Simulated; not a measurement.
**GdScGe: what a change of scf.mixing.preconditioner, kpoints.mp_grid.grid does**

All numbers are calculated (PBE, collinear spin, no spin-orbit coupling; PAW set soft_2, 420 eV, k-mesh 3×3×3), not measured. These are the settings of the reference run.

Cell:

```
cell
1.0
    -2.1302    2.1302   -7.8644
     8.5209    0.0000    0.0000
     0.0000   -8.5209    0.0000
Gd Ge Sc
8 8 8
Direct
  0.6452 0.1613 0.1613
  0.6452 0.6613 0.1613
  0.6452 0.1613 0.6613
  0.6452 0.6613 0.6613
  0.3548 0.3387 0.3387
  0.3548 0.8387 0.3387
  0.3548 0.3387 0.8387
  0.3548 0.8387 0.8387
  0.7489 0.9372 0.4372
  0.7489 0.4372 0.4372
  0.7489 0.9372 0.9372
  0.7489 0.4372 0.9372
  0.2511 0.0628 0.0628
  0.2511 0.5628 0.0628
  0.2511 0.0628 0.5628
  0.2511 0.5628 0.5628
  0.0000 0.0000 0.2500
  0.0000 0.5000 0.2500
  0.0000 0.0000 0.7500
  0.0000 0.5000 0.7500
  0.0000 0.7500 0.0000
  0.0000 0.2500 0.0000
  0.0000 0.7500 0.5000
  0.0000 0.2500 0.5000
```

The reference run of this cell is solved again as a single point with these keys changed:

| key | reference run | changed run |
| --- | --- | --- |
| scf.mixing.preconditioner | not typed | kerker |
| kpoints.mp_grid.grid | [3, 3, 3] | [4, 4, 4] |

Q: How does the changed run end?

A: 

| quantity | reference run | changed run |
| --- | --- | --- |
| energy, changed less reference (meV an atom) | 0 | -1.3 |
| pressure (GPa) | 0.0 | 0.0 |
| largest force (eV/Å) | 0.02 | 0.02 |
| gap on the mesh (eV) | 0.00 | 0.00 |
| moment of the cell (μB) | 62.74 | 62.98 |

The energy moves by 1.3 meV an atom (0.03 eV for the cell); most telling is the moment of the cell, from 62.74 to 62.98. It took 19 iterations.

Caveats: the reference run: Gd without a U keeps its half-filled shell, but its 4f levels lie too near the Fermi level; the reference run: open f or d shells may hold a state above the lowest; a single point, atoms not relaxed again.

Run times: 3 timed runs behind this (inputs of 6 to 24 atoms) took 88 s to 2.8 min of wall time each, on 8 threads of Arm Neoverse V1. Among them: PBE single point (24 atoms), 88 s; PBE cell relaxation (6 atoms), 1.8 min. Launch command: `dft run input.yaml --threads 8 --pin off --max-ram 14336MiB --backend cpu --events-out ev --progress --plain --runs-dir out`. This isn't a like-for-like benchmark. The hosts were shared, and the program was a development build.
